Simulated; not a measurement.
# LiAlSe2: a short molecular-dynamics run

What does LiAlSe2 do over 40 steps of 1 fs under a Nosé-Hoover thermostat at 100 K? The cell is a database structure of 16 atoms, taken as it stands, without a relaxation.

Program: an electronic-structure code. Level of theory: DFT PBE, plane waves, PAW, scalar-relativistic, no spin polarisation. These are calculated values, not measurements.

## (1) The structure to begin with

The cell holds 16 atoms (Al4Li4Se8): a = 6.787 Å, b = 8.223 Å, c = 6.490 Å, α = 90.00°, β = 90.00°, γ = 90.00°.

As a file:

```
Se Al Li
1.0
     6.78726    0.00000    0.00000
     0.00000    8.22275    0.00000
     0.00000    0.00000    6.48962
Se Al Li
8 4 4
Direct
  0.06370 0.11520 0.63370
  0.93630 0.88480 0.13370
  0.43630 0.61520 0.13370
  0.56370 0.38480 0.63370
  0.40600 0.13710 0.11310
  0.59400 0.86290 0.61310
  0.09400 0.63710 0.61310
  0.90600 0.36290 0.11310
  0.07350 0.12560 0.00000
  0.92650 0.87440 0.50000
  0.42650 0.62560 0.50000
  0.57350 0.37440 0.00000
  0.08490 0.61880 0.00300
  0.91510 0.38120 0.50300
  0.41510 0.11880 0.50300
  0.58490 0.88120 0.00300
```

## (2) Dynamics

File input.yaml:

```yaml
crystal:
  lattice:
    - [6.787264, 0.0, 0.0]
    - [0.0, 8.222749, 0.0]
    - [0.0, 0.0, 6.489623]
  atoms:
    - { symbol: Se, position: [0.0637, 0.1152, 0.6337] }
    - { symbol: Se, position: [0.9363, 0.8848, 0.1337] }
    - { symbol: Se, position: [0.4363, 0.6152, 0.1337] }
    - { symbol: Se, position: [0.5637, 0.3848, 0.6337] }
    - { symbol: Se, position: [0.406, 0.1371, 0.1131] }
    - { symbol: Se, position: [0.594, 0.8629, 0.6131] }
    - { symbol: Se, position: [0.094, 0.6371, 0.6131] }
    - { symbol: Se, position: [0.906, 0.3629, 0.1131] }
    - { symbol: Al, position: [0.0735, 0.1256, 0.0] }
    - { symbol: Al, position: [0.9265, 0.8744, 0.5] }
    - { symbol: Al, position: [0.4265, 0.6256, 0.5] }
    - { symbol: Al, position: [0.5735, 0.3744, 0.0] }
    - { symbol: Li, position: [0.0849, 0.6188, 0.003] }
    - { symbol: Li, position: [0.9151, 0.3812, 0.503] }
    - { symbol: Li, position: [0.4151, 0.1188, 0.503] }
    - { symbol: Li, position: [0.5849, 0.8812, 0.003] }
kpoints:
  mp_grid: { grid: [2, 2, 3] }
magnetization:
  spin_polarized: false
scf:
  occupations: { method: fermi_dirac, width: 0.1 }
hamiltonian:
  pseudopotentials: { kind: paw }
  xc: pbe
basis:
  ecutwfc: 420
md:
  timestep: 1.0
  n_steps: 40
  ensemble: nvt_nose_hoover
  temperature: 100.0
  initial_velocities: maxwell_boltzmann
  seed: 973488
```

Run with:

```bash
> dft run input.yaml --threads 2 --pin off --max-ram 2560MiB --backend cpu --events-out ev --progress --plain --runs-dir out
```

What does the calculation give? Wanted: temperature, first and last step; temperature, second half; potential energy, second half; largest change of the conserved energy; mean square displacement, second half.

As calculated:

| quantity | value |
| --- | --- |
| length | 40 steps of 1 fs |
| temperature, first and last step | 100 and 85 K |
| temperature, second half | mean 71 K, from 62 to 85 K |
| potential energy, second half | +4 meV/atom from the start |
| largest change of the conserved energy | 0.00 meV/atom |
| mean square displacement, second half | Li 0.007, Se 0.003, Al 0.002 Å² |

In words: Against a set 100 K the second half averages 71 K, going from 64 to 85 K over that half; 4 meV/atom has gone into potential energy, and a thermostat that acts over some 100 fs has not made it up in 40 fs. The conserved energy strays from its start by at most 0.00 meV/atom, under 0.1 % of the mean kinetic energy, which is good for a step of 1 fs. The farthest move is 0.13 Å, against a mean nearest distance of 2.4 Å at the start: no atom has changed site so far. Averages from a run of 40 fs with 16 atoms are rough. The k-mesh is coarse.

Cost: the run behind this (16 atoms in its input) needed 4.9 min of wall time on 2 threads of Arm Neoverse V1. The host was shared, and the program was a development build.
